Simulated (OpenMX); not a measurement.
# BN (R3m) in OpenMX: a series of runs, part 2 of 2

OpenMX 3.8.5. Earlier steps stand in the parts before.

## Step 5: Single point, PBE

This run uses another cell than the first one, of 9.88 Å³/atom, 1.125 times its volume.

BN.dat

```
System.CurrrentDirectory             ./
System.Name                          BN
DATA.PATH                            ./DFT_DATA13
level.of.stdout                      1
level.of.fileout                     0
Species.Number                       2
<Definition.of.Atomic.Species
  N   N6.0-s2p2d1            N_PBE13
  B   B7.0-s2p2d1            B_PBE13
Definition.of.Atomic.Species>

Atoms.Number                         2
Atoms.SpeciesAndCoordinates.Unit     FRAC
<Atoms.SpeciesAndCoordinates
    1  N     0.6672382000    0.6672382000    0.6672382000   2.500  2.500
    2  B     0.0003288000    0.0003288000    0.0003288000   1.500  1.500
Atoms.SpeciesAndCoordinates>

Atoms.UnitVectors.Unit               Ang
<Atoms.UnitVectors
     1.2836328934    0.7411057965    3.4605820196
    -1.2836328934    0.7411057965    3.4605820196
     0.0000000000   -1.4822115930    3.4605820196
Atoms.UnitVectors>

scf.XcType                           GGA-PBE
scf.SpinPolarization                 off
scf.ElectronicTemperature            580.226
scf.energycutoff                     400.0
scf.maxIter                          100
scf.EigenvalueSolver                 band
scf.Kgrid                            9 9 9
scf.Mixing.Type                      rmm-diisk
scf.Init.Mixing.Weight               0.05
scf.Min.Mixing.Weight                0.001
scf.Max.Mixing.Weight                0.3
scf.Mixing.History                   25
scf.Mixing.StartPulay                8
scf.criterion                        1.0e-8
scf.stress.tensor                    on
MD.Type                              nomd
```

Potentials or basis: OpenMX 2013 PBE set, N6.0-s2p2d1, B7.0-s2p2d1, grid cutoff 400 Ry.

Launch:

```
openmx BN.dat -nt 1 > BN.std
```

BN.out:

```text
Required cutoff energy (Ryd) for 3D-grids = 400.0000
      Used cutoff energy (Ryd) for 3D-grids = 426.2864, 426.2864, 426.2864
  Num. of grids of a-, b-, and c-axes = 27, 27, 27

  Num.Grid1.    27
  Num.Grid2.    27
  Num.Grid3.    27

  Cell_Volume =    133.296256307487 (Bohr^3)
  GridVol     =      0.006772151415 (Bohr^3)
  Cell vectors (bohr) of the grid cell (gtv)
    gtv_a =  0.089841275498,  0.051869884590,  0.242205621409
    gtv_b = -0.089841275498,  0.051869884590,  0.242205621409
    gtv_c =  0.000000000000, -0.103739769180,  0.242205621409
    |gtv_a| =  0.263487196563
    |gtv_b| =  0.263487196563
    |gtv_c| =  0.263487196561

***********************************************************

***********************************************************
                  SCF history at MD= 1
***********************************************************

   SCF=   1  NormRD=  1.000000000000  Uele= -5.066752438864
   SCF=   2  NormRD=  1.369057650028  Uele= -4.996176683468
   SCF=   3  NormRD=  1.316394124860  Uele= -4.976163317095
   SCF=   4  NormRD=  0.699946815515  Uele= -4.725339720844
   SCF=   5  NormRD=  0.411951851735  Uele= -4.559814271740
   SCF=   6  NormRD=  0.285898466071  Uele= -4.487421756094
   SCF=   7  NormRD=  0.199256631982  Uele= -4.447331114421
   SCF=   8  NormRD=  0.138624231461  Uele= -4.422397447426
   SCF=   9  NormRD=  0.009054104564  Uele= -4.372543099845
   SCF=  10  NormRD=  0.006352747543  Uele= -4.372220062451
   SCF=  11  NormRD=  0.000384846804  Uele= -4.373413240059
   SCF=  12  NormRD=  0.000062411403  Uele= -4.373455186725
   SCF=  13  NormRD=  0.000004397635  Uele= -4.373437252486
   SCF=  14  NormRD=  0.000000376088  Uele= -4.373436123644
   SCF=  15  NormRD=  0.000000137840  Uele= -4.373436080716
   SCF=  16  NormRD=  0.000000034634  Uele= -4.373436060809
   SCF=  17  NormRD=  0.000000008989  Uele= -4.373436053987

***********************************************************
        Total energy (Hartree) at MD = 1
***********************************************************

  Uele.         -4.373436053987

  Ukin.          9.503874963918
  UH0.        -233.739794871602
  UH1.           0.040654342771
  Una.          -9.789686142504
  Unl.          -0.001826924695
  Uxc0.         -2.005324839263
  Uxc1.         -2.005324839263
  Ucore.       224.833456400815
  Uhub.          0.000000000000
  Ucs.           0.000000000000
  Uzs.           0.000000000000
  Uzo.           0.000000000000
  Uef.           0.000000000000
  UvdW           0.000000000000
  Utot.        -13.163971909825

  Note:
[... 19 lines left out ...]
  (see also PRB 72, 045121(2005) for the energy contributions)

  Chemical potential (Hartree)      -0.234375000000

***********************************************************
           Eigenvalues (Hartree) of SCF KS-eq.
***********************************************************

   Chemical Potential (Hatree) =  -0.23437500000000
   Number of States            =   8.00000000000000
   Eigenvalues
              Up-spin           Down-spin

   kloop=0
   k1=  -0.44444 k2=  -0.44445 k3=  -0.44444

    1   -0.92137080482699  -0.92137080482699
    2   -0.49578609789696  -0.49578609789696
    3   -0.34475272209057  -0.34475272209057
    4   -0.34475270734298  -0.34475270734298
    5    0.06018436184296   0.06018436184296
    6    0.11295652317662   0.11295652317662
    7    0.11295658319870   0.11295658319870
    8    0.12670597531455   0.12670597531455
    9    0.29545089675990   0.29545089675990
   10    0.61281619033318   0.61281619033318
   [... 16 higher levels ...]

   kloop=1
   k1=  -0.44444 k2=  -0.44445 k3=  -0.33333

    1   -0.91373139368098  -0.91373139368098
    2   -0.48168439295231  -0.48168439295231
    3   -0.37818212572787  -0.37818212572787
    4   -0.35977401220264  -0.35977401220264
    5    0.04819429092838   0.04819429092838
    6    0.10539950793392   0.10539950793392
    7    0.14882790946016   0.14882790946016
    8    0.15255197671059   0.15255197671059
    9    0.28294054995370   0.28294054995370
   10    0.62717733703894   0.62717733703894
   [... 16 higher levels ...]

   [... 362 further k-points ...]

   kloop=364
   k1=   0.00000 k2=  -0.00000 k3=   0.00000

    1   -0.92807119955704  -0.92807119955704
    2   -0.43305244554566  -0.43305244554566
    3   -0.34419325194343  -0.34419325194343
    4   -0.34419324239805  -0.34419324239805
    5   -0.07099695704389  -0.07099695704389
    6    0.11473328627935   0.11473328627935
    7    0.11473333650344   0.11473333650344
    8    0.16225700487545   0.16225700487545
    9    0.29768666784537   0.29768666784537
   10    0.77017546406660   0.77017546406660
   [... 16 higher levels ...]

***********************************************************
                   Mulliken populations
***********************************************************

  Total spin moment (muB)   0.000000000

                    Up spin      Down spin     Sum           Diff
      1    N      2.874283717  2.874283717   5.748567434   0.000000000
      2    B      1.125716283  1.125716283   2.251432566   0.000000000

 Sum of MulP: up   =     4.00000 down          =     4.00000
              total=     8.00000 ideal(neutral)=     8.00000

  Decomposed Mulliken populations

    1    N          Up spin      Down spin     Sum           Diff
            multiple
  s           0    0.816198937  0.816198937   1.632397875   0.000000000
   sum over m      0.816198937  0.816198937   1.632397875   0.000000000
  s           1    0.006551204  0.006551204   0.013102408   0.000000000
   sum over m      0.006551204  0.006551204   0.013102408   0.000000000
   sum over m+mul  0.822750142  0.822750142   1.645500283   0.000000000
  px          0    0.645914856  0.645914856   1.291829712   0.000000000
  py          0    0.645914800  0.645914800   1.291829600   0.000000000
  pz          0    0.734248350  0.734248350   1.468496700   0.000000000
   sum over m      2.026078006  2.026078006   4.052156012   0.000000000
  px          1   -0.001507954 -0.001507954  -0.003015908   0.000000000
  py          1   -0.001507856 -0.001507856  -0.003015713   0.000000000
  pz          1    0.004738119  0.004738119   0.009476239   0.000000000
   sum over m      0.001722309  0.001722309   0.003444618   0.000000000
   sum over m+mul  2.027800315  2.027800315   4.055600631   0.000000000
  d3z^2-r^2   0    0.002068517  0.002068517   0.004137034   0.000000000
  dx^2-y^2    0    0.007901094  0.007901094   0.015802188   0.000000000
  dxy         0    0.007901098  0.007901098   0.015802195   0.000000000
  dxz         0    0.002931278  0.002931278   0.005862555   0.000000000
  dyz         0    0.002931274  0.002931274   0.005862547   0.000000000
   sum over m      0.023733260  0.023733260   0.047466520   0.000000000
   sum over m+mul  0.023733260  0.023733260   0.047466520   0.000000000

    2    B          Up spin      Down spin     Sum           Diff
            multiple
  s           0    0.270819814  0.270819814   0.541639628   0.000000000
   sum over m      0.270819814  0.270819814   0.541639628   0.000000000
  s           1    0.022678573  0.022678573   0.045357145   0.000000000
   sum over m      0.022678573  0.022678573   0.045357145   0.000000000
   sum over m+mul  0.293498387  0.293498387   0.586996774   0.000000000
  px          0    0.200152574  0.200152574   0.400305148   0.000000000
  py          0    0.200152935  0.200152935   0.400305871   0.000000000
  pz          0    0.225054614  0.225054614   0.450109228   0.000000000
   sum over m      0.625360123  0.625360123   1.250720247   0.000000000
  px          1    0.049342777  0.049342777   0.098685553   0.000000000
  py          1    0.049343221  0.049343221   0.098686442   0.000000000
  pz          1   -0.012089889 -0.012089889  -0.024179778   0.000000000
   sum over m      0.086596109  0.086596109   0.173192217   0.000000000
   sum over m+mul  0.711956232  0.711956232   1.423912464   0.000000000
  d3z^2-r^2   0    0.005268598  0.005268598   0.010537196   0.000000000
  dx^2-y^2    0    0.036262973  0.036262973   0.072525945   0.000000000
  dxy         0    0.036262960  0.036262960   0.072525919   0.000000000
  dxz         0    0.021233586  0.021233586   0.042467171   0.000000000
  dyz         0    0.021233548  0.021233548   0.042467097   0.000000000
   sum over m      0.120261664  0.120261664   0.240523329   0.000000000
   sum over m+mul  0.120261664  0.120261664   0.240523329   0.000000000

***********************************************************
       xyz-coordinates (Ang) and forces (Hartree/Bohr)
***********************************************************

<coordinates.forces
  2
    1     N     0.00000  -0.00000   6.92710   0.000000008576  0.000245513937  0.000014443913
    2     B    -0.00000  -0.00000   0.00341  -0.000000008578 -0.000245512802  0.000231317537
coordinates.forces>

***********************************************************
       Fractional coordinates of the final structure
***********************************************************

     1      N     0.66723820000000   0.66723820000000   0.66723820000000
     2      B     0.00032880000000   0.00032880000000   0.00032880000000
```

What came out:

* Free energy: -358.2099 eV
* Pressure: -11.2 GPa
* Largest force: 0.017 eV/Å
* Band gap on the k mesh: 4.30 eV, indirect (least direct gap 4.49 eV)
* Mulliken charges: N -0.75; B +0.75 e

Forces on the atoms (eV/Å):
```
N    0.000  0.013  0.001
B    0.000 -0.013  0.012
```

Caveat: Mulliken charges move with the basis; an odd mesh through Γ misses points on the zone boundary, where band edges often lie; the basis of atomic orbitals isn't converged, which shifts pressures, moduli and gaps.

## Step 6: Overview

```tsv
cell	gap on the mesh (eV)	pressure (GPa)	largest force (eV/Å)
R3m, 8.78 Å³/atom	4.49	16.6	0.01
R3m, 9.14 Å³/atom	4.43	5.7	0.02
R3m, 9.51 Å³/atom	4.36	-3.5	0.02
R3m, 9.88 Å³/atom	4.30	-11.2	0.02
```

Alike in all rows: task single point; level PBE; potentials or basis OpenMX 2013 PBE set, N6.0-s2p2d1, B7.0-s2p2d1, grid cutoff 400 Ry; no spin polarisation; k mesh 9 × 9 × 9; smearing fermi-dirac 0.05 eV.

Caveats: an odd mesh through Γ misses points on the zone boundary, where band edges often lie; the basis of atomic orbitals isn't converged, which shifts pressures, moduli and gaps.

Absolute energies hang on the potentials; compare differences alone.
